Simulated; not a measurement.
InHg: a sweep of one setting

```
In Hg
1.0
     1.78600    1.03115    4.38933
    -1.78600    1.03115    4.38933
     0.00000   -2.06230    4.38933
In Hg
1 1
Cartesian
  0.0000 0.0000 6.5840
  0.0000 0.0000 0.0000
```

Atom numbers follow the list: In1, Hg2.

The cell is COD entry 2106113, as deposited and not checked against the literature; nothing was relaxed.

Spin–orbit coupling is left out, though it moves levels of the heavy atoms by tenths of an eV or more.

The calculation used DFT, PBE, all-electron LAPW, scalar-relativistic.

The runs use a Γ-centred 11×11×11 k mesh, Fermi–Dirac smearing of 0.05 eV, basis error target 1 meV/atom, no spin polarisation. One setting is then changed at a time.

```
LAPW cutoff (eV)  free energy less the base's (meV/atom)  P (GPa)
      221 (base)                                     0.0     4.59
             120                                    27.4        ?
             180                                       ?     4.60
             260                                    -0.2     4.59
             500                                    -0.2     4.59
```

Question: Give the missing entry: row "180", column "free energy less the base's (meV/atom)".

Answer: 1.2.

Question: Give the missing entry: row "120", column "P (GPa)".

Answer: 4.84.

Time and hardware: 5 timed runs behind this (inputs of 2 atoms) needed 34 s to 3.1 min of wall time each (median 60 s), on one thread of Arm Neoverse V1. Launch command: `dft run input.yaml --threads 1 --pin off --max-ram 2048MiB --backend cpu --events-out ev --progress --plain --runs-dir out`. The hosts were shared, and the program was a development build.
